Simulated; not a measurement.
# CsI: what symmetry allows forces and stress to be

```
Cs I
1.0
     5.70146    0.00000    0.00000
     0.00000    7.80501    0.00000
     0.00000    0.00000    5.53151
Cs I
2 2
Cartesian
  0.0000 0.0268 1.6809
  2.8507 3.9293 3.8506
  0.0000 3.8757 1.5380
  2.8507 -0.0268 3.9935
```

The calculation used an electronic-structure code, DFT PBE, scalar-relativistic, plane waves, PAW.

Plane waves to 420 eV, a k mesh through Γ of 4×4×4 on the computed 4-atom cell and Gaussian smearing (0.02 eV); no spin polarisation.

This distorted cell has space group Pmn2_1, with 4 operations.

Without a calculation: in which directions can each atom feel a force?

A force must be left unchanged by every operation that keeps its atom in place, so it lies in the space that those operations leave fixed. Atoms that the group maps onto each other feel forces of one size.
```json
{"atom": "Cs1", "site symmetry": "m..", "operations at the site": "2", "equivalent to atom": "1", "allowed force (Cartesian)": "in the plane normal to (1.00, 0.00, 0.00)"}
{"atom": "Cs2", "site symmetry": "m..", "operations at the site": "2", "equivalent to atom": "1", "allowed force (Cartesian)": "in the plane normal to (1.00, 0.00, 0.00)"}
{"atom": "I3", "site symmetry": "m..", "operations at the site": "2", "equivalent to atom": "3", "allowed force (Cartesian)": "in the plane normal to (1.00, 0.00, 0.00)"}
{"atom": "I4", "site symmetry": "m..", "operations at the site": "2", "equivalent to atom": "3", "allowed force (Cartesian)": "in the plane normal to (1.00, 0.00, 0.00)"}
```

That leaves 4 independent force components of 12, tied by 1 condition that the forces sum to zero, so 3 remain. A relaxation in this cell that keeps the symmetry moves the atoms in these directions alone.

And the stress tensor?

It must be invariant under the point group, which leaves 3 independent components: yz, xz, xy vanish.

Do the computed values obey this?

Yes. Forces (eV/Å):
```
Cs1  0.000 -0.038 -0.317
Cs2  0.000 -0.038  0.317
I3   0.000  0.038 -0.286
I4   0.000  0.038  0.286
```

Stress (GPa, compression positive, xx yy zz yz xz xy): 0.54 0.13 0.31 0.00 0.00 0.00. The program imposes the same operations on density, forces and stress, so this confirms the analysis and is no independent test of the calculation.

This rock-salt form isn't the usual stable structure of the compound.

Cost: the PBE single point behind this (4 atoms in its input) took 19 s (wall time) on one thread (processor not recorded). Command: `dft run input.yaml --threads 1 --pin off --max-ram 1331MiB --backend cpu --events-out ev --progress --plain --runs-dir out`. The program was a development build.
